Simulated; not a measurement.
Crystal: SiS2.

```
CELL_PARAMETERS angstrom
-2.78200 4.77250 2.77600
2.78200 -4.77250 2.77600
2.78200 4.77250 -2.77600
ATOMIC_POSITIONS crystal
S 0.38180 0.70880 0.09060
S 0.61820 0.29120 0.90940
S 0.88180 0.79120 0.67300
S 0.11820 0.20880 0.32700
Si 0.25000 0.25000 0.00000
Si 0.75000 0.75000 0.00000
```

```yaml
Program: an electronic-structure code
Task: relaxation of cell and atoms
Functional: PBEsol
Potentials_or_basis: built-in PAW
Cutoff: "420 eV (not typed: the program's choice for these potentials)"
k_mesh: 7 × 7 × 7
Occupations: fermi-dirac, width 0.05 eV
Spin: no spin polarisation
```

At the start: volume 24.57 Å³/atom.

Q: Where does the relaxation end?

A: It ends after 9 steps and the volume is 26.04 Å³/atom (+6.0 %); space group Ibam (No. 72, to 0.05 Å).

The path:
| step | energy change (eV) | largest force (eV/Å) | volume (Å³) |
| --- | --- | --- | --- |
| 1 | 0.0000 | 0.1808 | 147.43 |
| 2 | -0.0088 | 0.0109 | 150.08 |
| 3 | -0.0116 | 0.0158 | 153.10 |
| 4 | -0.0124 | 0.0098 | 155.27 |
| 5 | -0.0127 | 0.0016 | 155.80 |
| 6 | -0.0128 | 0.0026 | 156.40 |
| 7 | -0.0129 | 0.0033 | 156.51 |
| 8 | -0.0130 | 0.0026 | 156.24 |
| 9 | -0.0143 | 0.0024 | 156.24 |

Final structure:
```
CELL_PARAMETERS angstrom
-2.95508 4.76958 2.77134
2.95508 -4.76958 2.77134
2.95508 4.76958 -2.77134
ATOMIC_POSITIONS crystal
S 0.38105 0.69789 0.07893
S 0.61895 0.30211 0.92107
S 0.88105 0.80211 0.68316
S 0.11895 0.19789 0.31684
Si 0.25000 0.25000 0.00000
Si 0.75000 0.75000 0.00000
```

Caveat: the plane-wave basis is chosen anew once the cell has moved, so the energies of steps on either side of that aren't comparable; the PAW data sets come from PBE, with cores solved anew for the run's functional, which leaves a small shift of forces and pressure.

The PBEsol cell relaxation behind this (6 atoms in its input) took 51 s of wall time on 2 threads of Arm Neoverse V2, with a peak memory of 0.53 GiB. The command was `dft run input.yaml --threads 2 --pin off --max-ram 5632MiB --backend cpu --events-out ev --progress --plain --runs-dir out`. The host was shared with other jobs. The program was a development build.
